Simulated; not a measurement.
## Pressure against volume: Cs

```xyz
1
Lattice="3.0190 -4.3381 0.0000 3.0190 4.3381 0.0000 -2.5749 0.0000 4.4139" Properties=species:S:1:pos:R:3 pbc="T T T"
Cs   -1.2875    0.0000    2.2069
```

The conventional cell has a = 6.038 Å, b = 8.676 Å, c = 5.110 Å, α = 90.00°, β = 120.26°, γ = 90.00°.

Structure from Materials Project entry mp-1096915 (possibly hypothetical), not relaxed further.

No spin–orbit coupling, which matters for the heavy atoms here.

All numbers are computed: DFT, r2SCAN, all-electron LAPW, scalar-relativistic; DFT, r2SCAN, PAW with the program's default frozen-core files, scalar-relativistic.

For LAPW: a Γ-centred 9×9×9 k mesh, Fermi–Dirac smearing of 0.08 eV, basis error target 1 meV/atom, no spin polarisation. PAW takes a cutoff of 500 eV at this cell (files made with PBE, cores remade for this functional). The runs share mesh, smearing and spin set-up. Plane-wave (PAW) pressures include the program's estimate of the Pulay term.

The cell above is scaled evenly, with fractional coordinates and shape held.

| V/V(cell) | V (Å³/atom) | P, LAPW (GPa) | P, PAW (GPa) | free energy over the lowest listed, PAW (meV/atom) |
| --- | --- | --- | --- | --- |
| 0.9600 | 110.992 | 0.23 | 0.23 | 7.7 |
| 0.9800 | 113.304 | 0.18 | 0.18 | 4.8 |
| 1.0000 | 115.616 | 0.14 | 0.13 | 2.6 |
| 1.0200 | 117.929 | 0.09 | 0.09 | 1.0 |
| 1.0400 | 120.241 | 0.05 | 0.05 | 0.0 |

Time and hardware: 10 timed runs behind this needed 13 to 43 s of wall time each (median 24 s), on one thread (processor not recorded). The program was a development build.
